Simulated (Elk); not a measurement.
GaS under changes of volume

One of the cells (22.463 Å³/atom); the others are scaled copies at fixed shape and fractional positions:

```
Ga S
1.0
     1.80182    1.04028    7.98931
    -1.80182    1.04028    7.98931
     0.00000   -2.08057    7.98931
Ga S
2 2
Cartesian
  0.0000 0.0000 1.2181
  0.0000 0.0000 22.7498
  0.0000 0.0000 18.2623
  0.0000 0.0000 5.7056
```

Measurements of this composition are mostly on another form, of space group No. 194.

| Quantity | Value |
| --- | --- |
| Program | Elk 11.2.3 (patched build) |
| Functional | PBEsol |
| Potentials or basis | APW+lo converged |
| rgkmax | 10 |
| k mesh | 9 × 9 × 9 |
| Occupations | fermi-dirac, width 0.05 eV |
| Spin | no spin polarisation |

```tsv
volume (Å³/atom)	energy over the lowest point (meV/atom)	gap on the mesh (eV)
21.115	14.21	1.78
21.564	5.06	1.80
22.014	0.49	1.74
22.463	0.00	1.64
22.912	?	?
23.361	9.65	1.45
```

Question: What does the run at 22.912 Å³/atom give?

Answer: Energy over the lowest point 3.19 meV/atom; gap on the mesh 1.54 eV.

Worked out: A Birch-Murnaghan fit of order 3 (a polynomial in V^(-2/3)) to the other rows has its minimum at 22.29 Å³/atom with B0 = V·E''(V) = 68 GPa and B' = 4.5 at fixed shape and positions, which overstates the stiffness. It gives 3.19 meV/atom at 22.912 Å³/atom, against the run's 3.19. A parabola through the other rows of the gap, of slope -5.58 eV per unit of ln V there, gives 1.56 eV, against the run's 1.54.

Energies are extrapolated to zero smearing.

Caveats: an odd mesh through Γ misses points on the zone boundary, where band edges often lie; some core charge leaks from the spheres (some runs). Spin-orbit coupling on Ga is left out.

Run times: 6 timed runs behind this (PBEsol equation of state; inputs of 4 atoms) needed 7.9 to 9.6 min of wall time each (median 8.8 min), on 8 threads of Intel Xeon Platinum 8259CL (Skylake/Cascade Lake). Launch command: `OMP_NUM_THREADS=8 elk`. The hosts were shared with other jobs, which can slow a run.
